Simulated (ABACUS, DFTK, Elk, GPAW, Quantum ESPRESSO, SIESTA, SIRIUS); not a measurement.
## SrO: equilibrium volume by level of theory

```cif
data_structure
_symmetry_space_group_name_H-M 'Fm-3m'
_symmetry_Int_Tables_number 225
_cell_length_a 5.1326
_cell_length_b 5.1326
_cell_length_c 5.1326
_cell_angle_alpha 90.000
_cell_angle_beta 90.000
_cell_angle_gamma 90.000
_cell_volume 135.21
loop_
_atom_site_label
_atom_site_type_symbol
_atom_site_symmetry_multiplicity
_atom_site_Wyckoff_symbol
_atom_site_fract_x
_atom_site_fract_y
_atom_site_fract_z
_atom_site_occupancy
Sr1 Sr 4 b 0.50000 0.00000 0.00000 1
O1 O 4 a 0.00000 0.00000 0.00000 1
```

```csv
rung,level,program and potentials,cutoff (eV),k mesh,smearing,task,core time,chip,equilibrium volume (Å³/atom),miss,notes
GGA,BP86,"GPAW, PAW data sets generated for this functional",800,7 × 7 × 7,fermi-dirac 0.05,equation of state,-,AMD EPYC 9R14 Zen 4,17.58,+2.3 %,-
GGA,PBEsol,"ABACUS, PseudoDojo NC SR 0.4.1 PBEsol standard, plane waves",1143,9 × 9 × 9,fermi-dirac 0.05,equation of state,-,Intel Xeon 6975P-C Granite Rapids,16.77,-2.4 %,-
GGA,PBE,"Quantum ESPRESSO, SSSP 1.3 efficiency PBE",748,9 × 9 × 9,fermi-dirac 0.05,equation of state,2.1 min,Arm Neoverse V2,(a),?,-
GGA,PBE,"SIESTA, files PseudoDojo sr-pbe-0.4.1-standard, DZP (energy shift 0.003 Ry; two zetas on semicore shells; d shell added on Sr)",-,7 × 7 × 7,fermi-dirac 0.05,relaxation of cell and atoms,-,Intel Xeon 6975P-C Granite Rapids,17.62,+2.6 %,atomic basis
GGA,PBEsol,"Quantum ESPRESSO, PseudoDojo 0.4.1 SR PBEsol standard",1143,9 × 9 × 9,fermi-dirac 0.05,equation of state,3.3 min,Arm Neoverse V1,16.77,-2.4 %,-
LDA,LDA,"Quantum ESPRESSO, PseudoDojo 0.4.1 SR LDA standard",1143,9 × 9 × 9,fermi-dirac 0.05,equation of state,3.3 min,Intel Xeon Platinum 8259CL Skylake/Cascade Lake,16.20,-5.7 %,-
GGA,PBE,"SIESTA, files PseudoDojo sr-pbe-0.4.1-standard, DZP (energy shift 0.003 Ry; two zetas on semicore shells; d shell added on Sr)",-,9 × 9 × 9,fermi-dirac 0.05,equation of state,-,Arm Neoverse V2,17.61,+2.5 %,atomic basis
GGA,PBEsol,"SIESTA, files PseudoDojo sr-pbesol-0.4.1-standard, DZP (energy shift 0.003 Ry; two zetas on semicore shells; d shell added on Sr)",-,9 × 9 × 9,fermi-dirac 0.05,equation of state,-,Arm Neoverse V1,16.90,-1.6 %,atomic basis
LDA,LDA,"Elk, all-electron APW+lo, large basis",-,9 × 9 × 9,fermi-dirac 0.05,equation of state,-,Arm Neoverse V2,(b),?,-
GGA,PBEsol,"DFTK, PseudoDojo SR PBEsol 0.4.1 standard (PBEsol)",1143,9 × 9 × 9,fermi-dirac 0.05,equation of state,-,Intel Xeon 6975P-C Granite Rapids,16.77,-2.4 %,-
GGA,PBEsol,"SIRIUS, all-electron FP-LAPW, apw+lo standard",-,9 × 9 × 9,fermi-dirac 0.05,equation of state,-,Intel Xeon Platinum 8259CL Skylake/Cascade Lake,(c),?,-
GGA,WC,"SIRIUS, all-electron FP-LAPW, apw+lo standard",-,9 × 9 × 9,fermi-dirac 0.05,equation of state,-,Arm Neoverse V1,16.79,-2.3 %,-
```

Times are single runs on shared hosts and different chips, so they are rough; meshes, cutoffs and the tasks' sizes weigh on the time. All rows: no spin polarisation. Smearing widths are in eV. Meshes differ between rows, which moves values too. Meshes are those of the run's cell of 2 atoms unless a note names another. Relaxations start from the cell shown or near it and stop with a little pressure left. The cell shown, of 16.90 Å³ an atom, is the runs' start and not the measured value. Misses use the values as printed. Runs on faulty files, with rough fits or with known faults for this quantity aren't shown. No row holds spin-orbit coupling.

Measured: 17.18 Å³/atom at 298.15 K (a printed reference work). The runs are for a static lattice.

Q: Estimate the values left out from the other rows.

A: (a) 17.53 Å³/atom, miss +2.0 %; (b) 16.23 Å³/atom, miss -5.5 %; (c) 16.80 Å³/atom, miss -2.2 %.

The version of Quantum ESPRESSO was 7.5.
